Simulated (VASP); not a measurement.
# TiSe (P6_3/mmc) in VASP: further runs, part 2 of 2

VASP 6.6.1.

## Step 3: Band structure, RPBE (volume scaled by 1.15)

Input file run.py:

```python
from ase.calculators.vasp import Vasp
from ase.dft.bandgap import bandgap
from ase.spacegroup import crystal

atoms = crystal(
    ['Se', 'Ti'],
    basis=[[0.6666666667, 0.3333333333, 0.75], [0.0, 0.0, 0.5]],
    spacegroup=194,
    setting=1,
    cellpar=[3.72872712, 3.72872712, 6.51662902, 90.0, 90.0, 120.0],
    primitive_cell=True,
)
calc = Vasp(
    directory='calc',
    xc='rpbe',
    pp='PBE',
    setups='materialsproject',
    prec='Accurate',
    encut=520,
    ediff=1e-06,
    ismear=0,
    sigma=0.05,
    lreal=False,
    lasph=True,
    nelm=60,
    algo='Fast',
    isif=2,
    lwave=False,
    lcharg=True,
    lmaxmix=4,
    kpts=[9, 9, 5],
    gamma=True,
)
atoms.calc = calc

print('energy (eV):', atoms.get_potential_energy())
print('free energy (eV):', atoms.get_potential_energy(force_consistent=True))
efermi = calc.get_fermi_level()
print('Fermi level (eV):', efermi)
path = atoms.cell.bandpath(npoints=60, eps=1e-4)
print('path:', path.path)
calc.set(kpts=path.kpts, reciprocal=True, icharg=11, isym=0, lcharg=False)
calc.calculate(atoms)
print('gap on the path (eV):', bandgap(calc, efermi=efermi)[0])
print('direct gap on the path (eV):', bandgap(calc, efermi=efermi, direct=True)[0])
```

Potentials or basis: VASP PAW PBE potentials, release 64 (Se, Ti_pv).

Run with:

```
$ python run.py
```

Run time: 1.8 min. Hardware: 1 thread of Intel Xeon 6975P-C (Granite Rapids), shared host; peak memory 0.23 GiB.

Results (log left out):

* Band gap along the path: none (metal or under the smearing width)

Levels at the corners of the path, in eV from the Fermi level:
```
point  band 14  band 15  band 16  band 17  band 18  band 19
    Γ    -1.85    -1.54    -0.35    -0.35    -0.34    -0.34
    M    -3.30    -1.65    -0.23     0.55     0.84     0.97
    K    -4.34     0.08     0.30     0.30     0.36     0.36
    Γ    -1.85    -1.54    -0.35    -0.35    -0.34    -0.34
    A    -3.18     0.02     0.02     0.08     0.08     0.08
    L    -3.73    -0.83    -0.83     0.94     0.94     1.11
    H    -4.28    -0.20    -0.20     0.62     0.62     1.10
    A    -3.18     0.02     0.02     0.08     0.08     0.08
    L    -3.73    -0.83    -0.83     0.94     0.94     1.11
    M    -3.30    -1.65    -0.23     0.55     0.84     0.97
    K    -4.34     0.08     0.30     0.30     0.36     0.36
    H    -4.28    -0.20    -0.20     0.62     0.62     1.11
```

Caveat: the log is that of the step along the path at fixed density, whose energy, stress, charges and moments have no meaning; the PAW data sets were made with another functional, which shifts forces and pressure a little.

## Step 4: Equation of state, PBEsol, 15.87 Å³/atom (a relaxed cell with its volume scaled by 0.96)

Input file INCAR:

```
SYSTEM = TiSe
  PREC = Accurate
  ENCUT = 520
  EDIFF = 1E-6
  ISMEAR = -1
  SIGMA = 0.05
  LREAL = .False.
  LASPH = .True.
  NELM = 80
  ALGO = Normal
  ISIF = 2
  LWAVE = .False.
  LCHARG = .False.
  GGA = PS
  KPAR = 2
```

Input file KPOINTS:

```
regular mesh
0
Gamma
  8 8 4
  0 0 0
```

Input file POSCAR:

```
TiSe                                    
1.0
    3.3169335388      0.0000000000     -0.0000000000
   -1.6584667694      2.8725487073      0.0000000000
    0.0000000000     -0.0000000000      6.6621266369
  Se              Ti            
     2     2
Direct
     0.6666666667000030    0.3333333332999970    0.7500000000000000
     0.3333333332999970    0.6666666667000030    0.2500000000000000
     0.0000000000000000    0.0000000000000000    0.5000000000000000
     0.0000000000000000    0.0000000000000000    0.0000000000000000
```

Potentials or basis: VASP PAW PBE potentials, release 64 (Se, Ti_sv).

Run with:

```
$ cat potpaw_PBE.64/Se/POTCAR potpaw_PBE.64/Ti_sv/POTCAR > POTCAR
$ mpirun -np 2 vasp_std > vasp.out
```

Wall time 19 s (2 MPI ranks of Intel Xeon Platinum 8488C (Sapphire Rapids), shared host); peak memory 0.19 GiB.

It converged, with:

| Property | Result |
| --- | --- |
| Free energy | -29.1439 eV |
| Pressure | 5.8 GPa |
| Band gap on the k mesh | none (metal or under the smearing width) |

Caveat: the PAW data sets were made with another functional, which shifts forces and pressure a little.

## Step 5: Equation of state, PBEsol, 16.20 Å³/atom (a relaxed cell with its volume scaled by 0.98)

INCAR is that of step 4.

KPOINTS is that of step 4.

POSCAR: that of step 4 with these lines changed.

```diff
@@ -2,5 +2,5 @@
 1.0
-    3.3169335388      0.0000000000     -0.0000000000
-   -1.6584667694      2.8725487073      0.0000000000
-    0.0000000000     -0.0000000000      6.6621266369
+    3.3398096654      0.0000000000     -0.0000000000
+   -1.6699048327      2.8923600140      0.0000000000
+    0.0000000000     -0.0000000000      6.7080737898
   Se              Ti
```

Run with:

```
$ cat potpaw_PBE.64/Se/POTCAR potpaw_PBE.64/Ti_sv/POTCAR > POTCAR
$ mpirun -np 2 vasp_std > vasp.out
```

Run time: 19 s. Hardware: 2 MPI ranks of Intel Xeon Platinum 8488C (Sapphire Rapids), shared host; peak memory 0.19 GiB.

The run converged. Its results:

```yaml
Free_energy: -29.1791 eV
Pressure: 2.7 GPa
Band_gap_on_the_k_mesh: none (metal or under the smearing width)
```

Caveat: the PAW data sets were made with another functional, which shifts forces and pressure a little.

## Step 6: Equation of state, PBEsol, 16.53 Å³/atom

INCAR is that of step 5.

KPOINTS is that of step 5.

POSCAR: that of step 5 with these lines changed.

```diff
@@ -2,5 +2,5 @@
 1.0
-    3.3398096654      0.0000000000     -0.0000000000
-   -1.6699048327      2.8923600140      0.0000000000
-    0.0000000000     -0.0000000000      6.7080737898
+    3.3623766314      0.0000000000     -0.0000000000
+   -1.6811883157      2.9119035799      0.0000000000
+    0.0000000000     -0.0000000000      6.7533999877
   Se              Ti
```

Potentials or basis: VASP PAW PBE potentials, release 64 (Se, Ti_sv).

Run with:

```
$ cat potpaw_PBE.64/Se/POTCAR potpaw_PBE.64/Ti_sv/POTCAR > POTCAR
$ mpirun -np 2 vasp_std > vasp.out
```

Run time: 20 s. Hardware: 2 MPI ranks of Intel Xeon Platinum 8488C (Sapphire Rapids), shared host; peak memory 0.19 GiB.

The run converged. Its results:

```yaml
Free_energy: -29.1906 eV
Pressure: 0.0 GPa
Band_gap_on_the_k_mesh: none (metal or under the smearing width)
```

Caveat: the PAW data sets were made with another functional, which shifts forces and pressure a little.

## Step 7: Equation of state, PBEsol, 16.86 Å³/atom (a relaxed cell with its volume scaled by 1.02)

INCAR is that of step 6.

KPOINTS is that of step 6.

POSCAR: that of step 6 with these lines changed.

```diff
@@ -2,5 +2,5 @@
 1.0
-    3.3623766314      0.0000000000     -0.0000000000
-   -1.6811883157      2.9119035799      0.0000000000
-    0.0000000000     -0.0000000000      6.7533999877
+    3.3846446753      0.0000000000     -0.0000000000
+   -1.6923223376      2.9311882716      0.0000000000
+    0.0000000000     -0.0000000000      6.7981257943
   Se              Ti
```

Run with:

```
$ cat potpaw_PBE.64/Se/POTCAR potpaw_PBE.64/Ti_sv/POTCAR > POTCAR
$ mpirun -np 2 vasp_std > vasp.out
```

Wall time 22 s (2 MPI ranks of Intel Xeon Platinum 8488C (Sapphire Rapids), shared host); peak memory 0.2 GiB.

The run converged. Its results:

* Free energy: -29.1807 eV
* Pressure: -2.5 GPa
* Band gap on the k mesh: none (metal or under the smearing width)

Caveat: the PAW data sets were made with another functional, which shifts forces and pressure a little.

## Step 8: Equation of state, PBEsol, 17.19 Å³/atom (a relaxed cell with its volume scaled by 1.04)

INCAR is that of step 7.

KPOINTS is that of step 7.

POSCAR: that of step 7 with these lines changed.

```diff
@@ -2,5 +2,5 @@
 1.0
-    3.3846446753      0.0000000000     -0.0000000000
-   -1.6923223376      2.9311882716      0.0000000000
-    0.0000000000     -0.0000000000      6.7981257943
+    3.4066235033      0.0000000000     -0.0000000000
+   -1.7033117517      2.9502224950      0.0000000000
+    0.0000000000     -0.0000000000      6.8422707053
   Se              Ti
```

Run with:

```
$ cat potpaw_PBE.64/Se/POTCAR potpaw_PBE.64/Ti_sv/POTCAR > POTCAR
$ mpirun -np 2 vasp_std > vasp.out
```

Run time: 23 s. Hardware: 2 MPI ranks of Intel Xeon Platinum 8488C (Sapphire Rapids), shared host; peak memory 0.2 GiB.

Results (log left out):

```
Free energy            : -29.1517 eV
Pressure               : -4.6 GPa
Band gap on the k mesh : none (metal or under the smearing width)
```

Caveat: the PAW data sets were made with another functional, which shifts forces and pressure a little.

## Step 9: Equation of state, PBEsol

This run uses another cell than the first one, of 16.53 Å³/atom, 0.969 times its volume.

Potentials or basis: VASP PAW PBE potentials, release 64 (Se, Ti_sv).

This step only gathers the single runs of the series.

Results:

| Quantity | Value |
| --- | --- |
| Equilibrium volume | 16.54 Å³/atom |
| Bulk modulus at fixed shape and positions | 129 GPa |
| Pressure derivative of the bulk modulus | 4.5 (rough: it moves with the points fitted) |

Energy against volume, from the lowest point:
```
volume (Å³/atom)  energy (meV/atom)
          15.869              11.67
          16.200               2.86
          16.530               0.00
          16.861               2.47
          17.192               9.71
```

Caveat: the cell was scaled at fixed shape and fractional positions, which overstates the stiffness of a crystal with free parameters, most of all of layers and chains; the PAW data sets were made with another functional, which shifts forces and pressure a little.

## Step 10: Overview

| task | level | potentials or basis | cell | k mesh | cutoff (eV) | smearing | further INCAR settings | ladder | V0 of scaled cells (Å³/atom) | B0 (GPa) |
| --- | --- | --- | --- | --- | --- | --- | --- | --- | --- | --- |
| equation of state | PBE | VASP PAW PBE potentials, release 54 (Se, Ti) | P6_3/mmc, 17.06 Å³/atom | 9 × 9 × 5 | 500 | tetrahedron | ALGO = Normal; EDIFF = 1.00e-07 | - | 17.69 | 113 |
| band structure | RPBE | VASP PAW PBE potentials, release 64 (Se, Ti_pv) | volume scaled by 1.15 | 9 × 9 × 5 | 520 | gaussian 0.05 eV | ALGO = Fast; EDIFF = 1.00e-06; ISYM = 0 | - | - | - |
| equation of state | PBEsol | VASP PAW PBE potentials, release 64 (Se, Ti_sv) | P6_3/mmc, 16.53 Å³/atom | 8 × 8 × 4 | 520 | fermi-dirac 0.05 eV | ALGO = Normal; EDIFF = 1e-06 | gaps | 16.54 | 129 |

Alike in all rows: no spin polarisation.

Caveats: the cell was scaled at fixed shape and fractional positions, which overstates the stiffness of a crystal with free parameters, most of all of layers and chains (some runs); the PAW data sets were made with another functional, which shifts forces and pressure a little (some runs).

Total energies depend on the potentials used, so only differences within one code and one set of settings carry meaning.
